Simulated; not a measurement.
Crystal: HfPd.

```
Hf Pd
1.0
     3.30558    0.00000    0.00000
     0.00000    3.30558    0.00000
     0.00000    0.00000    3.30558
Hf Pd
1 1
Cartesian
  0.0000 0.0000 0.0000
  1.6528 1.6528 1.6528
```

The cell comes from a database or a generator and needn't be the stable form of this composition.

| Property | Result |
| --- | --- |
| Program | unnamed code |
| Task | relaxation of cell and atoms |
| Functional | B3LYP |
| Potentials or basis | built-in PAW |
| Cutoff | 420 eV (not typed: the program's choice for these potentials) |
| k mesh | 4 × 4 × 4 |
| Occupations | fermi-dirac, width 0.05 eV |
| Spin | no spin polarisation |

At the start: volume 18.06 Å³/atom.

Task: How do energy, volume and symmetry change on relaxing?

Result: It ends after 4 steps and the volume is 18.64 Å³/atom (+3.2 %); space group Pm-3m (No. 221, to 0.05 Å).

Step by step:
| step | energy change (eV) | largest force (eV/Å) | volume (Å³) |
| --- | --- | --- | --- |
| 1 | 0.0000 | 0.0000 | 36.12 |
| 2 | -0.0163 | 0.0000 | 37.42 |
| 3 | -0.0168 | 0.0000 | 37.27 |
| 4 | -0.0176 | 0.0000 | 37.27 |

Final structure:
```yaml
crystal:
  lattice:
    - [3.34038, 0.00000, 0.00000]
    - [0.00000, 3.34038, 0.00000]
    - [0.00000, 0.00000, 3.34038]
  atoms:
    - { symbol: Hf, position: [0.00000, 0.00000, 0.00000] }
    - { symbol: Pd, position: [0.50000, 0.50000, 0.50000] }
```

Caveat: the k mesh is coarse (spacing up to 0.48 Å⁻¹), so the values aren't converged, least of all with exact exchange; the plane-wave basis is chosen anew once the cell has moved, so the energies of steps on either side of that aren't comparable; the PAW data sets come from PBE, with cores solved anew for the run's functional, which leaves a small shift of forces and pressure.

Timing: the B3LYP cell relaxation behind this (2 atoms in its input) took 35 s (wall time) on 2 threads of Intel Xeon 6975P-C (Granite Rapids), with a peak memory of 0.82 GiB. Launch command: `dft run input.yaml --threads 2 --pin off --max-ram 5632MiB --backend cpu --events-out ev --progress --plain --runs-dir out`. The host was shared, and the program was a development build.
